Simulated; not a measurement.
## MgO: a scan of SCF settings

The cell (2 atoms) is MgO as an experimental structure (space group Fm-3m). Source: COD entry 9006464, which need not be the ambient phase.

```
Mg O
1.0
     0.00000    2.14100    2.14100
     2.14100    0.00000    2.14100
     2.14100    2.14100    0.00000
Mg O
1 1
Direct
  0.00000 0.00000 0.00000
  0.50000 0.50000 0.50000
```

Numbers behind element symbols give the atom's place in this list.

Method: DFT, PBE, PAW, plane waves, scalar-relativistic in a development build ahead of 0.2.0.

* Plane-wave cutoff: 420 eV
* k-point mesh: 9×9×9 (Γ-centred)
* Occupations: Fermi–Dirac smearing, 0.03 eV
* Valence electrons: 16
* Spin: off

The starting density is a sum of atomic densities corrected by a trained network, so it is already close to self-consistency.

Gaps of semilocal functionals run low against measured ones.

Launched as:
```sh
dft run input.yaml --threads 2 --pin off --max-ram 5120MiB --backend cpu --events-out ev --progress --plain --runs-dir out
```

Machine: 2 threads of Intel(R) Xeon(R) Processor @ 2.50GHz (Skylake/Cascade Lake), on a shared host.

Each row changes the named settings. The search for lower states is off throughout, and rows that name a mixer don't switch to direct minimisation unless they say so. “A, then B” is a new run with the settings A changed by B. Counts include iterations that the program adds to test a close or to solve more bands, and some failed runs stop two short of their limit.

| settings | iteration limit | outcome | wall time (s) | result against the default run |
| --- | --- | --- | --- | --- |
| default SCF settings | default | converged in 6 iterations | 3.8 | reference |
| MSR1 mixing, preconditioner LDOS | 50 | converged in 6 iterations | 3.1 | the same free energy |
| cutoff 180 eV | 50 | converged in 6 iterations | 2 | free energy shifted by +7070 meV/atom, so these numbers say nothing of the material, pressure -1.1 GPa against -2.8 |
| Fermi–Dirac smearing, width 0.5 eV | 50 | converged in 6 iterations | 2.3 | free energy shifted by -0.7 meV/atom, zero-width estimate shifted by +1.6 meV/atom, pressure -2.7 GPa against -2.8 |
| iteration limit 15 | 15 | converged in 6 iterations | 2.5 | the same free energy |
| direct minimisation | 150 | converged in 4 iterations | 4.9 | the same free energy |
| linear mixing, β 0.2, no preconditioner | 50 | converged in 10 iterations | 3.4 | the same free energy |
| unknown mixer pulay2 | default | input refused | 0.09 | YAML parse error: error: line 19 column 24: unknown variant `pulay2`, expected one of auto, anderson, broyden, msr1 [...] |
| linear mixing, β 1.0, Kerker | 50 | converged in 23 iterations | 6.9 | the same free energy |
| one k-point (Gamma), no switch to direct minimisation | 50 | converged in 7 iterations | 2.5 | free energy shifted by +5245 meV/atom, pressure 62.1 GPa against -2.8 |
| Fermi–Dirac width 0.0005 eV, no switch to direct minimisation | 50 | converged in 6 iterations | 3 | free energy unchanged, zero-width estimate unchanged |

With the default settings (MSR1 mixing, preconditioner none) the run converges, with a gap of 4.28 eV on the k-mesh. At the default threshold and band count the same state takes 4 iterations at best (“direct minimisation”) and 23 at worst (“linear mixing, β 1.0, Kerker”). 1 of 11 runs gave no result.
